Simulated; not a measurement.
Starting structure of a cell relaxation (symmetry kept):

```xyz
4
Lattice="-2.0997 2.0997 4.1081 2.0997 -2.0997 4.1081 2.0997 2.0997 -4.1081" Properties=species:S:1:pos:R:3 pbc="T T T"
Cd    0.0000    0.0000    0.0000
Au    0.0000    2.0997    2.0540
Au    2.0997    0.0000    2.0540
Au    0.0000    0.0000    4.1081
```

Method: DFT PBE, scalar-relativistic, plane waves, PAW.

Plane waves to 420 eV, a k mesh through Γ of 14×14×14 on the computed 4-atom cell and Gaussian smearing (0.10 eV); no spin polarisation.

Question: What does it relax to?

Answer: The volume rises by 0.43 Å³/atom to 18.55 Å³/atom, and the energy falls by 4.2 meV/atom. Final structure:
```
CELL_PARAMETERS angstrom
-2.10325 2.10325 4.19246
2.10325 -2.10325 4.19246
2.10325 2.10325 -4.19246
ATOMIC_POSITIONS crystal
Cd 0.00000 0.00000 0.00000
Au 0.75000 0.25000 0.50000
Au 0.25000 0.75000 0.50000
Au 0.50000 0.50000 0.00000
```

Course of the relaxation (steps run on the plane waves of an earlier cell, and the basis is chosen afresh near the end, so energy and pressure can step there; trial steps that raised the energy were taken back; energies are free energies):

```tsv
step	E − E_final (meV/atom)	P (GPa)	V (Å³/atom)
1	4.2	2.98	18.11
2	12.0	-4.34	19.35
3	0.4	-0.30	18.60
4	0.3	-0.05	18.55
5	0.2	-0.01	18.55
6	0.2	0.00	18.55
7	0.0	-0.01	18.55
```

Spin–orbit coupling is left out, which can shift energies with elements as heavy as these.

Time and hardware: a run of the PBE cell relaxation behind this (4 atoms in its input) needed 47 s of wall time on 2 threads of AMD EPYC 9R45 (Zen 5). Command: `dft run input.yaml --threads 2 --pin off --max-ram 5120MiB --backend cpu --events-out ev --progress --plain --runs-dir out`. The host was shared, so the time is rough. The program was a development build.
